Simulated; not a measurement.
# A run on AlH3O3

```yaml
crystal:
  lattice:
    - [5.06349, 0.0, 0.0]
    - [0.0, 5.13972, 0.0]
    - [0.0, 0.0, 7.2556]
  atoms:
    - { symbol: Al, position: [0.7518210464, 0.4997049066, 0.0003573514] }
    - { symbol: Al, position: [0.2518210464, 0.0002950934, -0.0003573514] }
    - { symbol: Al, position: [0.2481789536, 0.9997049066, 0.4996426486] }
    - { symbol: Al, position: [0.7481789536, 0.5002950934, 0.5003573514] }
    - { symbol: H, position: [0.4648904112, 0.7974895053, 0.2533191295] }
    - { symbol: H, position: [0.9648904112, 0.7025104947, 0.7466808705] }
    - { symbol: H, position: [0.5351095888, 0.2974895053, 0.2466808705] }
    - { symbol: H, position: [0.0351095888, 0.2025104947, 0.7533191295] }
    - { symbol: H, position: [0.2859895107, 0.541746536, 0.5202612613] }
    - { symbol: H, position: [0.7859895107, 0.958253464, 0.4797387387] }
    - { symbol: H, position: [0.7140104893, 0.041746536, 0.9797387387] }
    - { symbol: H, position: [0.2140104893, 0.458253464, 0.0202612613] }
    - { symbol: H, position: [0.9195837251, 0.8310110998, 0.2014091941] }
    - { symbol: H, position: [0.4195837251, 0.6689889002, 0.7985908059] }
    - { symbol: H, position: [0.0804162749, 0.3310110998, 0.2985908059] }
    - { symbol: H, position: [0.5804162749, 0.1689889002, 0.7014091941] }
    - { symbol: O, position: [0.3674083246, 0.9630693078, 0.2500700789] }
    - { symbol: O, position: [0.8674083246, 0.5369306922, 0.7499299211] }
    - { symbol: O, position: [0.6325916754, 0.4630693078, 0.2499299211] }
    - { symbol: O, position: [0.1325916754, 0.0369306922, 0.7500700789] }
    - { symbol: O, position: [0.9154107342, 0.8217191191, 0.4409486573] }
    - { symbol: O, position: [0.4154107342, 0.6782808809, 0.5590513427] }
    - { symbol: O, position: [0.0845892658, 0.3217191191, 0.0590513427] }
    - { symbol: O, position: [0.5845892658, 0.1782808809, 0.9409486573] }
    - { symbol: O, position: [0.9264243296, 0.8192803428, 0.0640690255] }
    - { symbol: O, position: [0.4264243296, 0.6807196572, 0.9359309745] }
    - { symbol: O, position: [0.0735756704, 0.3192803428, 0.4359309745] }
    - { symbol: O, position: [0.5735756704, 0.1807196572, 0.5640690255] }
kpoints:
  mp_grid: { grid: [4, 4, 3] }
scf:
  occupations: { method: fermi_dirac, width: 0.3 }
  n_extra_bands: 0
  max_iter: 80
hamiltonian:
  xc: pbe
  pseudopotentials: { kind: paw }
output:
  forces: true
  stress: true
  populations: true
  efg:
    quadrupole_moments_barn: { Al: 0.1466, H: 0.00285783, O: -0.02558 }
    contact_densities: true
```

```sh
dft run input.yaml --threads 1 --pin off --max-ram 3072MiB --backend cpu --events-out ev --progress --plain --runs-dir out
```

(1) What happens when this input is run?

Answers

(1) The input was rejected before any iteration. The input holds no extra empty bands under a smearing of 0.3 eV. The program says:

```
Error: inconsistent input (scf.n_extra_bands, scf.occupations.method): n_bands = 48 leaves no empty band above the 48 bands per channel that the deck's 96 electrons occupy, and the occupations search for the Fermi level (a smearing at a finite width, or tetrahedra): a level found among occupied bands alone can fill a metal as an insulator; raise scf.n_extra_bands until at least 49 bands are solved (omitted, it auto-derives to 81) (see scf.n_extra_bands in the input reference)
```

Against a sound input the change was `scf.n_extra_bands`: not typed → 0; `scf.occupations`: {method: fermi_dirac, width: 0.02} → {method: fermi_dirac, width: 0.3}; `scf.max_iter`: not typed → 80.

With the sound settings the run converges and gives V_zz (10²¹ V/m²) Al 0.65 (η 0.56), H5 3.51 (η 0.09), H9 2.82 (η 0.09), H13 2.91 (η 0.09), O17 10.28 (η 0.85), O21 8.06 (η 0.84), among others; a site carries the number of its first atom in the input. These hold for the positions as typed, which a relaxation reached.
